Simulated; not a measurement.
Kick test of a cell of NbC

It was relaxed at this level from a cell as deposited in COD.

Computed with an electronic-structure code, DFT PBE, scalar-relativistic, plane waves, PAW. Settings: cutoff 420 eV, Γ-centred mesh 22×22×22 on the computed 2-atom cell, Gaussian smearing of 0.10 eV; no spin polarisation.

The cell below (2 atoms, space group Fm-3m (No. 225)) is relaxed within its symmetry.

```cif
data_structure
_symmetry_space_group_name_H-M 'P 1'
_symmetry_Int_Tables_number 1
_cell_length_a 3.1714
_cell_length_b 3.1714
_cell_length_c 3.1714
_cell_angle_alpha 60.000
_cell_angle_beta 60.000
_cell_angle_gamma 60.000
_cell_volume 22.56
loop_
_atom_site_label
_atom_site_type_symbol
_atom_site_fract_x
_atom_site_fract_y
_atom_site_fract_z
_atom_site_occupancy
Nb1 Nb 0.00000 0.00000 0.00000 1
C1 C 0.50000 0.50000 0.50000 1
```

For the test a repeat of it with 8 atoms (edges 3.17, 5.49, 5.49 Å) was strained at random (σ = 1.5 % a component), the atoms were moved at random (σ = 0.10 Å), and all was relaxed again on a coarse 8×4×4 mesh (in the run’s order of axes) with 0.20 eV smearing, with no symmetry imposed.

Task: Is the structure stable against such a distortion?

Result: It returns, within 1 meV/atom of the unmoved cell on that mesh and with the same symmetry when read at 0.1 Å. No instability shows in this cell; modes of other wave vectors, which need another repeat, aren't tested.

Wall time of the runs, where recorded: PBE single point (8 atoms), 6.9 s; PBE cell relaxation (2 runs, 2 to 8 atoms), 38 s to 2.4 min each. They ran on one thread of Intel Xeon at 2.7 GHz. Launch command: `dft run input.yaml --threads 1 --pin off --max-ram 2560MiB --backend cpu --events-out ev --progress --plain --runs-dir out`. Each time covers all that its run computed. The hosts were shared, so the times are rough. The program was a development build.
